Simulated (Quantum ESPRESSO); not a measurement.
# HgS (F-43m) in Quantum ESPRESSO: further runs, part 3 of 4

Quantum ESPRESSO 7.5. Earlier steps stand in the parts before.

### Step 4. Phonons, LDA

File pw.in:

```
&CONTROL
  calculation = 'scf'
  prefix = 'pwscf'
  outdir = './tmp'
  pseudo_dir = './pseudo'
  tprnfor = .true.
  tstress = .true.
  disk_io = 'low'
/
&SYSTEM
  ibrav = 0
  nat = 2
  ntyp = 2
  ecutwfc = 36
  ecutrho = 216
  nbnd = 15
  occupations = 'smearing'
  smearing = 'gaussian'
  degauss = 0.01999163
/
&ELECTRONS
  conv_thr = 4d-10
  electron_maxstep = 120
  mixing_beta = 0.5
  diago_david_ndim = 3
/
ATOMIC_SPECIES
Hg   200.5920 Hg.LDA_PW-JTH.UPF
S     32.0600 S.LDA_PW-JTH.UPF
CELL_PARAMETERS angstrom
   0.0000000000    2.9258500000    2.9258500000
   2.9258500000    0.0000000000    2.9258500000
   2.9258500000    2.9258500000    0.0000000000
ATOMIC_POSITIONS angstrom
Hg     0.0000000000    0.0000000000    0.0000000000
S      4.3887750000    4.3887750000    4.3887750000
K_POINTS automatic
7 7 7 0 0 0
```

File relax.in:

```
&CONTROL
  calculation = 'vc-relax'
  prefix = 'pwscf'
  outdir = './tmp'
  pseudo_dir = './pseudo'
  tprnfor = .true.
  tstress = .true.
  disk_io = 'low'
  nstep = 40
  forc_conv_thr = 0.0001
  etot_conv_thr = 1d-06
/
&SYSTEM
  ibrav = 0
  nat = 2
  ntyp = 2
  ecutwfc = 36
  ecutrho = 216
  nbnd = 15
  occupations = 'smearing'
  smearing = 'gaussian'
  degauss = 0.01999163
/
&ELECTRONS
  conv_thr = 4d-10
  electron_maxstep = 120
  mixing_beta = 0.5
  diago_david_ndim = 3
/
&IONS
  ion_dynamics = 'bfgs'
/
&CELL
  cell_dynamics = 'bfgs'
  press = 0
  press_conv_thr = 0.2
/
ATOMIC_SPECIES
Hg   200.5920 Hg.LDA_PW-JTH.UPF
S     32.0600 S.LDA_PW-JTH.UPF
CELL_PARAMETERS angstrom
   0.0000000000    2.9258500000    2.9258500000
   2.9258500000    0.0000000000    2.9258500000
   2.9258500000    2.9258500000    0.0000000000
ATOMIC_POSITIONS angstrom
Hg     0.0000000000    0.0000000000    0.0000000000
S      4.3887750000    4.3887750000    4.3887750000
K_POINTS automatic
7 7 7 0 0 0
```

File scf2.in:

```
&CONTROL
  calculation = 'scf'
  prefix = 'pwscf'
  outdir = './tmp'
  pseudo_dir = './pseudo'
  tprnfor = .true.
  tstress = .true.
  disk_io = 'low'
/
&SYSTEM
  ibrav = 0
  nat = 2
  ntyp = 2
  ecutwfc = 36
  ecutrho = 216
  nbnd = 15
  occupations = 'smearing'
  smearing = 'gaussian'
  degauss = 0.01999163
/
&ELECTRONS
  conv_thr = 1d-13
  electron_maxstep = 120
  mixing_beta = 0.5
  diago_david_ndim = 3
  startingpot = 'file'
  startingwfc = 'file'
/
ATOMIC_SPECIES
Hg   200.5920 Hg.LDA_PW-JTH.UPF
S     32.0600 S.LDA_PW-JTH.UPF
CELL_PARAMETERS angstrom
   0.0000000000    2.9082781286    2.9082781286
   2.9082781286    0.0000000000    2.9082781286
   2.9082781286    2.9082781286    0.0000000000
ATOMIC_POSITIONS angstrom
Hg     0.0000000000    0.0000000000    0.0000000000
S      4.3624171929    4.3624171929    4.3624171929
K_POINTS automatic
7 7 7 0 0 0
```

File ph.in:

```
phonons of HgS
&INPUTPH
  prefix = 'pwscf'
  outdir = './tmp'
  tr2_ph = 1d-16
  fildyn = 'dyn'
  niter_ph = 60
  alpha_mix(1) = 0.4
/
0.3535533906 0.7071067812 0.0000000000
```

File relax_v0.99.in:

```
&CONTROL
  calculation = 'relax'
  prefix = 'pwscf'
  outdir = './tmp'
  pseudo_dir = './pseudo'
  tprnfor = .true.
  tstress = .true.
  disk_io = 'low'
  nstep = 30
  forc_conv_thr = 0.0001
  etot_conv_thr = 1d-06
/
&SYSTEM
  ibrav = 0
  nat = 2
  ntyp = 2
  ecutwfc = 36
  ecutrho = 216
  nbnd = 15
  occupations = 'smearing'
  smearing = 'gaussian'
  degauss = 0.01999163
/
&ELECTRONS
  conv_thr = 1d-13
  electron_maxstep = 120
  mixing_beta = 0.5
  diago_david_ndim = 3
/
&IONS
  ion_dynamics = 'bfgs'
/
ATOMIC_SPECIES
Hg   200.5920 Hg.LDA_PW-JTH.UPF
S     32.0600 S.LDA_PW-JTH.UPF
CELL_PARAMETERS angstrom
   0.0000000000    2.8985513732    2.8985513732
   2.8985513732    0.0000000000    2.8985513732
   2.8985513732    2.8985513732    0.0000000000
ATOMIC_POSITIONS angstrom
Hg     0.0000000000    0.0000000000    0.0000000000
S      4.3478270598    4.3478270598    4.3478270598
K_POINTS automatic
7 7 7 0 0 0
```

File ph_v0.99.in:

```
phonons at 0.99 of the volume
&INPUTPH
  prefix = 'pwscf'
  outdir = './tmp'
  tr2_ph = 1d-16
  fildyn = 'dyn_v0.99'
  niter_ph = 60
  alpha_mix(1) = 0.4
/
0.3535533906 0.7071067812 0.0000000000
```

File relax_v1.01.in:

```
&CONTROL
  calculation = 'relax'
  prefix = 'pwscf'
  outdir = './tmp'
  pseudo_dir = './pseudo'
  tprnfor = .true.
  tstress = .true.
  disk_io = 'low'
  nstep = 30
  forc_conv_thr = 0.0001
  etot_conv_thr = 1d-06
/
&SYSTEM
  ibrav = 0
  nat = 2
  ntyp = 2
  ecutwfc = 36
  ecutrho = 216
  nbnd = 15
  occupations = 'smearing'
  smearing = 'gaussian'
  degauss = 0.01999163
/
&ELECTRONS
  conv_thr = 1d-13
  electron_maxstep = 120
  mixing_beta = 0.5
  diago_david_ndim = 3
/
&IONS
  ion_dynamics = 'bfgs'
/
ATOMIC_SPECIES
Hg   200.5920 Hg.LDA_PW-JTH.UPF
S     32.0600 S.LDA_PW-JTH.UPF
CELL_PARAMETERS angstrom
   0.0000000000    2.9179402532    2.9179402532
   2.9179402532    0.0000000000    2.9179402532
   2.9179402532    2.9179402532    0.0000000000
ATOMIC_POSITIONS angstrom
Hg     0.0000000000    0.0000000000    0.0000000000
S      4.3769103798    4.3769103798    4.3769103798
K_POINTS automatic
7 7 7 0 0 0
```

File ph_v1.01.in:

```
phonons at 1.01 of the volume
&INPUTPH
  prefix = 'pwscf'
  outdir = './tmp'
  tr2_ph = 1d-16
  fildyn = 'dyn_v1.01'
  niter_ph = 60
  alpha_mix(1) = 0.4
/
0.3535533906 0.7071067812 0.0000000000
```

Potentials or basis: JTH 2.0 LDA.

Run with:

```sh
> OMP_NUM_THREADS=1 pw.x -in pw.in > pw.out
> OMP_NUM_THREADS=1 pw.x -in relax.in > relax.out
> OMP_NUM_THREADS=1 pw.x -in scf2.in > scf2.out
> OMP_NUM_THREADS=1 ph.x -in ph.in > ph.out
> OMP_NUM_THREADS=1 pw.x -in relax_v0.99.in > relax_v0.99.out
> OMP_NUM_THREADS=1 ph.x -in ph_v0.99.in > ph_v0.99.out
> OMP_NUM_THREADS=1 pw.x -in relax_v1.01.in > relax_v1.01.out
> OMP_NUM_THREADS=1 ph.x -in ph_v1.01.in > ph_v1.01.out
```

pw.out:

```text
This program is part of the open-source Quantum ESPRESSO suite
     for quantum simulation of materials; please cite
         "P. Giannozzi et al., J. Phys.:Condens. Matter 21 395502 (2009);
         "P. Giannozzi et al., J. Phys.:Condens. Matter 29 465901 (2017);
         "P. Giannozzi et al., J. Chem. Phys. 152 154105 (2020);
     in publications or presentations arising from this work. More details at

     file Hg.LDA_PW-JTH.UPF: wavefunction(s)  6S 0S 6P 0P 5D 0D renormalized
     file S.LDA_PW-JTH.UPF: wavefunction(s)  3S 0S 3P 0P renormalized
     Message from routine setup:
     using ibrav=0 with symmetry is DISCOURAGED, use correct ibrav instead

     G-vector sticks info
     --------------------
     sticks:   dense  smooth     PW     G-vecs:    dense   smooth      PW
     Sum         913     595    199                18149     9841    1759

     Using Slab Decomposition

     bravais-lattice index     =            0
     lattice parameter (alat)  =       7.8193  a.u.
     unit-cell volume          =     338.0514 (a.u.)^3
     number of atoms/cell      =            2
     number of atomic types    =            2
     number of electrons       =        18.00
     number of Kohn-Sham states=           15
     kinetic-energy cutoff     =      36.0000  Ry
     charge density cutoff     =     216.0000  Ry
     scf convergence threshold =      4.0E-10
     mixing beta               =       0.5000
     number of iterations used =            8  plain     mixing
     Exchange-correlation= SLA PW NOGX NOGC
                           (   1   4   0   0   0   0   0)

     celldm(1)=   7.819265  celldm(2)=   0.000000  celldm(3)=   0.000000
     celldm(4)=   0.000000  celldm(5)=   0.000000  celldm(6)=   0.000000

     crystal axes: (cart. coord. in units of alat)
               a(1) = (   0.000000   0.707107   0.707107 )
               a(2) = (   0.707107   0.000000   0.707107 )
               a(3) = (   0.707107   0.707107   0.000000 )

     reciprocal axes: (cart. coord. in units 2 pi/alat)
               b(1) = ( -0.707107  0.707107  0.707107 )
               b(2) = (  0.707107 -0.707107  0.707107 )
               b(3) = (  0.707107  0.707107 -0.707107 )

     PseudoPot. # 1 for Hg read from file:
     Hg.LDA_PW-JTH.UPF
     Pseudo is Projector augmented-wave + core cor, Zval = 12.0
     Generated using ATOMPAW code
     Shape of augmentation charge: SINC**2
     Using radial grid of 1128 points,  6 beta functions with:
                l(1) =   0
                l(2) =   0
                l(3) =   1
                l(4) =   1
                l(5) =   2
                l(6) =   2
     Q(r) pseudized with 0 coefficients

     PseudoPot. # 2 for S  read from file:
     S.LDA_PW-JTH.UPF
     Pseudo is Projector augmented-wave + core cor, Zval =  6.0
     Generated using ATOMPAW code
     Shape of augmentation charge: SINC**2
     Using radial grid of  999 points,  4 beta functions with:
                l(1) =   0
                l(2) =   0
                l(3) =   1
                l(4) =   1
     Q(r) pseudized with 0 coefficients

     atomic species   valence    mass     pseudopotential
     Hg               12.00   200.59200     Hg( 1.00)
     S                 6.00    32.06000     S ( 1.00)

     24 Sym. Ops. (no inversion) found

   Cartesian axes

     site n.     atom                  positions (alat units)
         1        Hg     tau(   1) = (   0.0000000   0.0000000   0.0000000  )
         2        S      tau(   2) = (   1.0606602   1.0606602   1.0606602  )

     number of k points=    20  Gaussian smearing, width (Ry)=  0.0200
                       cart. coord. in units 2pi/alat
        k(    1) = (   0.0000000   0.0000000   0.0000000), wk =   0.0058309
        k(    2) = (   0.1010153   0.1010153  -0.1010153), wk =   0.0466472
        k(    3) = (   0.2020305   0.2020305  -0.2020305), wk =   0.0466472
        k(    4) = (   0.3030458   0.3030458  -0.3030458), wk =   0.0466472
        k(    5) = (   0.2020305  -0.0000000   0.0000000), wk =   0.0349854
        k(    6) = (   0.3030458   0.1010153  -0.1010153), wk =   0.1399417
[... 12 lines left out ...]
        k(   19) = (  -0.1010153  -0.5050763   0.7071068), wk =   0.1399417
        k(   20) = (   0.0000000  -0.4040610   0.6060915), wk =   0.1399417

     Dense  grid:    18149 G-vectors     FFT dimensions: (  40,  40,  40)

     Smooth grid:     9841 G-vectors     FFT dimensions: (  30,  30,  30)

     Check: negative core charge=   -0.000004

     Initial potential from superposition of free atoms

     starting charge      17.9999, renormalised to      18.0000

     negative rho (up, down):  4.811E-02 0.000E+00
     Starting wfcs are   26 randomized atomic wfcs

     Self-consistent Calculation

     iteration #  1     ecut=    36.00 Ry     beta= 0.50
     Davidson diagonalization with overlap
     ethr =  1.00E-02,  avg # of iterations =  5.0

     Threshold (ethr) on eigenvalues was too large:
     Diagonalizing with lowered threshold

     Davidson diagonalization with overlap
     ethr =  5.69E-04,  avg # of iterations =  3.5

     negative rho (up, down):  5.097E-02 0.000E+00

     total energy              =    -847.40131816 Ry
     estimated scf accuracy    <       0.10209357 Ry

     iteration #  2     ecut=    36.00 Ry     beta= 0.50
     Davidson diagonalization with overlap
     ethr =  5.67E-04,  avg # of iterations =  2.5
[... 69 lines left out ...]
     iteration # 10     ecut=    36.00 Ry     beta= 0.50
     Davidson diagonalization with overlap
     ethr =  1.18E-11,  avg # of iterations =  4.0

     negative rho (up, down):  5.144E-02 0.000E+00

     End of self-consistent calculation

          k = 0.0000 0.0000 0.0000 (  1243 PWs)   bands (ev):

    -6.5625  -0.4176  -0.4176  -0.4176   0.5004   0.5004   6.0486   6.7259
     6.7259   6.7259  12.5709  12.5709  12.5709  16.3046  18.1588

          k = 0.1010 0.1010-0.1010 (  1248 PWs)   bands (ev):

    -6.4611  -0.3869  -0.3700  -0.3700   0.4971   0.4971   4.9244   6.5267
     6.5267   7.5047  12.0906  12.8360  12.8360  17.3767  17.4180

          k = 0.2020 0.2020-0.2020 (  1245 PWs)   bands (ev):

    -6.2248  -0.2752  -0.2752  -0.1738   0.5140   0.5140   3.2621   6.1042
     6.1042   8.0410  12.2760  13.2347  13.2347  16.9203  17.2891

          k = 0.3030 0.3030-0.3030 (  1233 PWs)   bands (ev):

    -6.0274  -0.2182  -0.2182   0.4592   0.5606   0.5606   1.6614   5.7775
     5.7775   8.1313  13.2217  13.3238  13.3238  16.5850  18.2876

          k = 0.2020-0.0000 0.0000 (  1239 PWs)   bands (ev):

    -6.4271  -0.4351  -0.3236  -0.3236   0.4581   0.5302   4.8974   6.2151
     6.2151   7.9842  11.5148  13.1620  13.1620  16.1840  18.1497

          k = 0.3030 0.1010-0.1010 (  1237 PWs)   bands (ev):

    -6.2352  -0.3667  -0.2166  -0.1905   0.4501   0.5589   3.7237   5.7443
     5.7481   8.6785  11.3343  13.3519  13.6998  15.9403  17.9802

          k = 0.4041 0.2020-0.2020 (  1237 PWs)   bands (ev):
[... 11 lines left out ...]
    -6.0889  -0.2145  -0.2082   0.0160   0.4797   0.5890   2.7036   4.9964
     5.9732   8.8427  12.4898  12.8136  13.4781  16.8423  18.0498

          k =-0.0000-0.2020 0.2020 (  1241 PWs)   bands (ev):

    -6.3141  -0.3348  -0.3131  -0.2595   0.4642   0.5360   4.0834   5.6542
     6.4132   8.2793  11.8527  13.0799  13.0819  16.6004  17.4718

          k = 0.4041-0.0000 0.0000 (  1246 PWs)   bands (ev):

    -6.1115  -0.4013  -0.0768  -0.0768   0.4261   0.5981   3.4677   5.2095
     5.2095   9.3196  10.3665  14.5833  14.5833  14.7499  18.1167

          k = 0.5051 0.1010-0.1010 (  1239 PWs)   bands (ev):

    -5.9440  -0.2823   0.0301   0.0733   0.5970   0.6190   2.5024   4.5857
     4.8788   9.6897  10.6457  13.9871  15.0208  16.1389  18.4672

          k =-0.1010-0.5051 0.5051 (  1228 PWs)   bands (ev):

    -5.8612  -0.1774   0.0322   0.3078   0.5722   0.9990   1.5919   3.9767
     4.9903   9.7943  11.5377  14.0855  14.6888  16.1508  18.3346

          k = 0.0000-0.4041 0.4041 (  1218 PWs)   bands (ev):

    -5.9268  -0.1651  -0.0678   0.3578   0.4951   0.6521   2.0951   3.9753
     5.4697   9.6654  12.0794  13.2765  14.1080  17.2132  17.2639

          k = 0.6061-0.0000 0.0000 (  1226 PWs)   bands (ev):

    -5.8483  -0.3192   0.1736   0.1736   0.6534   0.7329   2.1031   4.4572
     4.4572   9.7966   9.9455  14.8493  16.3198  16.3198  18.0974

          k =-0.0000-0.6061 0.6061 (  1236 PWs)   bands (ev):

    -5.8117  -0.2438   0.1755   0.2122   0.6293   1.0529   1.6467   4.0491
     4.5062   9.8751  10.4850  14.7983  15.9166  16.2351  18.6519

          k = 0.4041 0.2020 0.0000 (  1244 PWs)   bands (ev):

    -6.0544  -0.2605  -0.1290  -0.0033   0.4842   0.6010   2.9192   4.6974
     5.5291   9.4162  11.3522  13.0483  14.4360  16.0997  18.6103

          k =-0.2020-0.4041 0.6061 (  1230 PWs)   bands (ev):

    -5.9064  -0.1479  -0.0708   0.3122   0.5431   0.7871   1.8574   4.2123
     5.1358   9.7620  12.0027  12.9156  14.8130  16.5052  18.4736

          k =-0.1010-0.5051 0.7071 (  1231 PWs)   bands (ev):

    -5.8416  -0.1840   0.0630   0.2285   0.5900   0.9144   1.8803   4.0986
     4.5203  10.1174  10.8751  13.8764  15.3622  16.5079  19.0982

          k = 0.0000-0.4041 0.6061 (  1229 PWs)   bands (ev):

    -5.8256  -0.1123   0.0476   0.3712   0.4697   1.1349   1.5672   3.7779
     4.6143  10.2555  11.7079  13.4512  14.7376  16.5305  18.5276

     the Fermi energy is     6.9030 ev

!    total energy              =    -847.43895907 Ry
     total all-electron energy =      -847.438959 Ry
     estimated scf accuracy    <          1.9E-10 Ry
     smearing contrib. (-TS)   =      -0.00016038 Ry
     internal energy E=F+TS    =    -847.43879869 Ry

     The total energy is F=E-TS. E is the sum of the following terms:
     one-electron contribution =     -18.93901508 Ry
     hartree contribution      =      23.09638587 Ry
     xc contribution           =     -18.14179354 Ry
     ewald contribution        =     -85.07366291 Ry
     one-center paw contrib.   =    -748.38071303 Ry

     convergence has been achieved in  10 iterations

     negative rho (up, down):  5.144E-02 0.000E+00

     Forces acting on atoms (cartesian axes, Ry/au):

     atom    1 type  1   force =     0.00000000    0.00000000   -0.00000000
     atom    2 type  2   force =     0.00000000   -0.00000000    0.00000000

     Total force =     0.000000     Total SCF correction =     0.000000

     Computing stress (Cartesian axis) and pressure

     negative rho (up, down):  5.144E-02 0.000E+00
          total   stress  (Ry/bohr**3)                   (kbar)     P=      -11.60
  -0.00007889   0.00000000  -0.00000000          -11.60        0.00       -0.00
   0.00000000  -0.00007889  -0.00000000            0.00      -11.60       -0.00
   0.00000000  -0.00000000  -0.00007889            0.00       -0.00      -11.60

=------------------------------------------------------------------------------=
   JOB DONE.
=------------------------------------------------------------------------------=
```

Wall time 24 min (1 thread of Arm Neoverse V1, shared host); peak memory 0.11 GiB.

Results:

- Free energy: -11529.9970 eV
- Relaxed volume: 24.60 Å³/atom
- Relaxed cell: a = 4.113 Å, b = 4.113 Å, c = 4.113 Å, α = 60.00°, β = 60.00°, γ = 60.00°
- Space group after relaxing (to 0.05 Å): F-43m (No. 216)
- Pressure after relaxing: 0.0 GPa
- Band gap on the k mesh: none (metal or under the smearing width)
- Highest phonon frequency at the q point run: 286 cm⁻¹

The path:
| step | energy change (eV) | largest force (eV/Å) | pressure (GPa) | volume (Å³) |
| --- | --- | --- | --- | --- |
| 1 | 0.0000 | 0.0000 | -1.16 | 50.09 |
| 2 | -0.0018 | 0.0000 | -0.79 | 49.80 |
| 3 | -0.0032 | 0.0000 | -0.22 | 49.36 |
| 4 | -0.0033 | 0.0000 | 0.01 | 49.19 |
| 5 | -0.0033 | 0.0000 | 0.00 | 49.20 |

Final structure:
```cif
data_structure
_symmetry_space_group_name_H-M 'P 1'
_symmetry_Int_Tables_number 1
_cell_length_a 4.1129
_cell_length_b 4.1129
_cell_length_c 4.1129
_cell_angle_alpha 60.000
_cell_angle_beta 60.000
_cell_angle_gamma 60.000
_cell_volume 49.20
loop_
_atom_site_label
_atom_site_type_symbol
_atom_site_fract_x
_atom_site_fract_y
_atom_site_fract_z
_atom_site_occupancy
Hg1 Hg 0.00000 0.00000 0.00000 1
S1 S 0.75000 0.75000 0.75000 1
```

Levels at points of the mesh, in eV from the Fermi level:
```tsv
k point	band 5	band 6	band 7	band 8	band 9	band 10	band 11	band 12	band 13	band 14
(0.00, 0.00, 0.00)	-6.48	-6.48	-0.83	-0.17	-0.17	-0.17	5.64	5.64	5.64	9.47
```

Phonon frequencies in cm⁻¹ (negative: imaginary):
```tsv
q point	frequencies
(0.500, 0.250, 0.750)	30 39 96 274 277 286
```

Phonon modes at q = (0.500, 0.250, 0.750) in reciprocal lattice units:
| mode | symmetry | cm⁻¹ |
| --- | --- | --- |
| 1 | B | 30 |
| 2 | E | 39 |
| 3 | E* | 96 |
| 4 | A | 274 |
| 5 | E | 277 |
| 6 | B | 286 |

Mode Grüneisen parameters of phonons at q = (0.500, 0.250, 0.750) in reciprocal lattice units, in order of frequency: -2.62, -1.34, 1.44, 1.63, 1.71, 1.63

Frequencies at 99 % and 101 % of the volume (pressures 0.7 and -0.6 GPa), ions relaxed:
```tsv
mode	99 % (cm⁻¹)	101 % (cm⁻¹)	Grüneisen parameter
1	29.3	30.9	-2.62
2	38.2	39.2	-1.34
3	97.9	95.1	1.44
4	278.7	269.8	1.63
5	281.7	272.2	1.71
6	290.9	281.5	1.63
```

Caveat: the mesh is thin for the phonons of a metal; the cutoff is low for these files, which shifts pressure and relaxed volume; the q point doesn't lie on the k mesh, which can shift a metal's frequencies strongly unless the mesh is converged.

[end of part 3 of 4]
